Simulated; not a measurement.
The system is YS.

```
Y S
1.0
     0.00000    2.74365    2.74365
     2.74365    0.00000    2.74365
     2.74365    2.74365    0.00000
Y S
1 1
Direct
  0.50000 0.50000 0.50000
  0.00000 0.00000 0.00000
```

Base run:

| Property | Result |
| --- | --- |
| Program | unnamed code |
| Functional | PBEsol |
| Potentials or basis | all-electron LAPW, scalar-relativistic |
| Cutoff | 192 eV |
| Density cutoff | 766 eV |
| Basis error allowed | 0.001 eV/atom |
| k mesh | 8 × 8 × 8 |
| Occupations | fermi-dirac, width 0.05 eV |
| Spin | no spin polarisation |

Its results: pressure -1.4 GPa.

Q: The run is repeated on the same cell with these changes: functional from PBEsol to LDA. What comes out?

A: Pressure -3.8 GPa.

LDA binds more tightly than PBEsol, so the same cell stands under less pressure.

Not every run made on this cell is shown here.

Wall time of the runs with 2 atoms in the input: PBEsol single point, 8.5 s on one thread of AMD EPYC 7R43 (Zen 3); LDA band structure, 8.5 s on one thread of Arm Neoverse V2. This isn't a like-for-like benchmark. The hosts were shared, and the program was a development build.
